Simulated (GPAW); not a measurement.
Crystal: Ti2GaC.

```
CELL_PARAMETERS angstrom
3.07046 0.00000 0.00000
-1.53523 2.65909 0.00000
0.00000 0.00000 13.33673
ATOMIC_POSITIONS crystal
Ga 0.66667 0.33333 0.25000
Ga 0.33333 0.66667 0.75000
Ti 0.33333 0.66667 0.41404
Ti 0.66667 0.33333 0.91404
Ti 0.66667 0.33333 0.58596
Ti 0.33333 0.66667 0.08596
C 0.00000 0.00000 0.00000
C 0.00000 0.00000 0.50000
```

The cell comes from a database or a generator and needn't be the stable form of this composition.

Base run:

- Program: GPAW 26.7.0
- Functional: PBEsol
- Potentials or basis: PAW data sets generated in the run's folder for this functional
- Cutoff: 800 eV
- Basis: pw
- k mesh: 7 × 7 × 2
- Occupations: fermi-dirac, width 0.05 eV
- Spin: no spin polarisation

Its results: pressure -3.3 GPa; largest force 0.258 eV/Å.

Problem. The run is repeated on the same cell with these changes: functional from PBEsol to LDA; potentials or basis from PAW data sets generated in the run's folder for this functional to the program's PAW data sets (release 1.2.1) made for this functional. What comes out?

Solution. Pressure -7.7 GPa; largest force 0.414 eV/Å.

Not every run made on this cell is shown here.

Wall times with 8 atoms in the input: LDA band structure, 10 min; PBEsol band structure, 12 min. They ran on one thread of Arm Neoverse V1. Each time covers all that its run computed. The hosts were shared with other jobs.
